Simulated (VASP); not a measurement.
Crystal: YSi2.

```xyz
3
Lattice="4.0755 0.0000 0.0000 -2.0377 3.5295 0.0000 0.0000 0.0000 3.9901" Properties=species:S:1:pos:R:3 pbc="T T T"
Y     0.0000    0.0000    0.0000
Si    0.0000    2.3530    1.9951
Si    2.0377    1.1765    1.9951
```

The cell comes from a database or a generator and needn't be the stable form of this composition.

| Quantity | Value |
| --- | --- |
| Program | VASP 6.6.1 |
| Task | relaxation of cell and atoms |
| Functional | RPBE |
| Potentials or basis | VASP PAW PBE potentials, release 64 (Y_sv, Si) |
| Cutoff | 600 eV |
| k mesh | 12 × 12 × 10 |
| Occupations | gaussian, width 0.1 eV |
| Spin | no spin polarisation |

At the start: pressure 2.2 GPa; volume 19.13 Å³/atom.

**Question.** Where does the relaxation end?

**Answer.** Over 6 steps the energy falls by 3.7 meV/atom and the volume is 19.62 Å³/atom (+2.6 %); space group P6/mmm (No. 191, to 0.05 Å).

The path:
| step | energy change (eV) | largest force (eV/Å) | pressure (GPa) | volume (Å³) |
| --- | --- | --- | --- | --- |
| 1 | 0.0000 | 0.0000 | 2.22 | 57.40 |
| 2 | -0.0086 | 0.0000 | -1.00 | 59.62 |
| 3 | -0.0109 | 0.0000 | -0.04 | 58.91 |
| 4 | -0.0109 | 0.0000 | -0.08 | 58.94 |
| 5 | -0.0110 | 0.0000 | -0.06 | 58.90 |
| 6 | -0.0111 | 0.0000 | -0.03 | 58.87 |

Final structure:
```cif
data_structure
_symmetry_space_group_name_H-M 'P 1'
_symmetry_Int_Tables_number 1
_cell_length_a 4.1233
_cell_length_b 4.1233
_cell_length_c 3.9983
_cell_angle_alpha 90.000
_cell_angle_beta 90.000
_cell_angle_gamma 120.000
_cell_volume 58.87
loop_
_atom_site_label
_atom_site_type_symbol
_atom_site_fract_x
_atom_site_fract_y
_atom_site_fract_z
_atom_site_occupancy
Y1 Y 0.00000 0.00000 0.00000 1
Si1 Si 0.33333 0.66667 0.50000 1
Si2 Si 0.66667 0.33333 0.50000 1
```

Caveat: the PAW data sets were made with another functional, which shifts forces and pressure a little.

Run time: the RPBE cell relaxation behind this (3 atoms in its input) took 3.1 min (wall time) on one MPI rank of Intel Xeon 6975P-C (Granite Rapids). Command: `mpirun -np 1 vasp_std > vasp.out`. The host was shared, so the time is rough.
